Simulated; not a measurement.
A run of the program is set up as follows.

input.yaml

```yaml
crystal:
  lattice:
    - [4.1521, 0.0, 0.0]
    - [-2.07605, 3.5958240791, 0.0]
    - [0.0, 0.0, 5.6719]
  atoms:
    - { symbol: Te, position: [0.6666666667, 0.3333333333, 0.75] }
    - { symbol: Te, position: [0.3333333333, 0.6666666667, 0.25] }
    - { symbol: Pd, position: [0.0, 0.0, 0.5] }
    - { symbol: Pd, position: [0.0, 0.0, 0.0] }
kpoints:
  mp_grid: { grid: [7, 7, 5] }
scf:
  occupations: { method: fermi_dirac, width: 0.05 }
hamiltonian:
  xc: pbe
  pseudopotentials: { kind: all_electron, lapw: { basis_error: 0.001 } }
output:
  forces: true
  stress: true
  eigenvalues: true
  populations: true
```

Potentials or basis: all-electron LAPW, scalar-relativistic.

Launch:

```bash
$ dft run input.yaml --threads 2 --pin off --max-ram 6144MiB --backend cpu --events-out ev --progress --plain --runs-dir out
```

(1) What does it give for the pressure?

(2) Estimate the Loewdin charges.

(3) What does it give for the band gap on the k mesh?

Results:

(1) 4.6 GPa.

(2) Te -0.43; Pd +0.66 e.

(3) none (metal or under the smearing width).

Run time: a run of the PBE single point behind this (4 atoms in its input) took 9.2 s on 2 threads of Intel Xeon 6975P-C (Granite Rapids), with a peak memory of 0.53 GiB. The host was shared with other jobs. The program was a development build.
